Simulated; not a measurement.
Method: DFT PBE, scalar-relativistic, plane waves, PAW. All cells share a 420 eV cutoff and Γ-centred k meshes spaced at most 0.3 Å⁻¹ (0.19 for metals, 2π included).

All energies are static (0 K, no zero-point motion). Larger cells and other orderings weren't all tried, so the list isn't exhaustive. For metals, differences of a few meV/atom aren't resolved. Spin–orbit coupling is left out. No run is spin-polarised.

3 distinct structures were compared, and only named types are asked about.

Problem. Which is lower for CsHg₂, the MoSi2 (C11b) or the fluorite structure, and by how much?

Solution. The MoSi2 (C11b) structure, by 123 meV/atom. It takes 39.6 Å³/atom against 56.2.

Run times: 5 of the runs behind this (PBE cell relaxation) needed 44 s to 7.9 min of wall time each (median 5.2 min), on one thread of various Arm Neoverse and Intel Xeon processors (where recorded). Some shared hosts; development build.
